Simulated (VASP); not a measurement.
A run of VASP 6.6.1 is set up as follows.

INCAR

```
PREC     = Accurate       # precision mode
ENCUT    = 520            # plane-wave cutoff, eV
EDIFF    = 1E-7           # SCF threshold, eV
ISMEAR   = 0              # smearing method
SIGMA    = 0.05           # smearing width, eV
LREAL    = F              # projectors in reciprocal space
LASPH    = T              # aspherical terms in the spheres
NELM     = 100            # most SCF steps
ALGO     = Fast           # electronic algorithm
ISIF     = 2              # what is computed and relaxed
LWAVE    = F              # write WAVECAR
LCHARG   = F              # write CHGCAR
NBANDS   = 60             # bands
```

Contents of KPOINTS:

```
regular mesh
0
Gamma
  4 8 4
```

File POSCAR:

```
ZrO2
1.0
    5.5179441257      0.0000000000      0.0000000000
    0.0000000000      3.2832394784      0.0000000000
    0.0000000000      0.0000000000      6.4235046201
Zr O
4 8
Direct
    0.7543755766      0.2500000000      0.1131268323
    0.2456244234      0.7500000000      0.8868731677
    0.2543755766      0.2500000000      0.3868731677
    0.7456244234      0.7500000000      0.6131268323
    0.9743363865      0.7500000000      0.3377933686
    0.0256636135      0.2500000000      0.6622066314
    0.4743363865      0.7500000000      0.1622066314
    0.5256636135      0.2500000000      0.8377933686
    0.8594699110      0.7500000000      0.9167943716
    0.1405300890      0.2500000000      0.0832056284
    0.3594699110      0.7500000000      0.5832056284
    0.6405300890      0.2500000000      0.4167943716
```

Potentials or basis: VASP PAW LDA potentials, release 64 (Zr_sv, O).

Command:

```console
$ cat potpaw_LDA.64/Zr_sv/POTCAR potpaw_LDA.64/O/POTCAR > POTCAR
$ mpirun -np 1 vasp_std > vasp.out
```

**Question.** What does it give for the band gap on the k mesh?

**Answer.** 2.62 eV, direct.

**Question.** Estimate the largest force.

**Answer.** 1.208 eV/Å.

**Question.** Estimate the pressure.

**Answer.** 1.5 GPa.

Forces on the atoms (eV/Å):
```
Zr   0.071  0.000 -0.575
Zr  -0.071  0.000  0.575
Zr   0.071  0.000  0.575
Zr  -0.071  0.000 -0.575
O    0.086  0.000  0.096
O   -0.086  0.000 -0.096
O    0.086  0.000 -0.096
O   -0.086  0.000  0.096
O    0.190  0.000  1.193
O   -0.190  0.000 -1.193
O    0.190  0.000 -1.193
O   -0.190  0.000  1.193
```

Caveat: forces of over 1 eV/Å show positions far from the minimum, so gaps and moduli don't describe the material at rest. A k mesh can miss the band edges.

Cost: the LDA single point behind this (12 atoms in its input) took 5.9 min of wall time on one MPI rank of Intel Xeon 6975P-C (Granite Rapids). The host was shared with other jobs, which can slow a run.
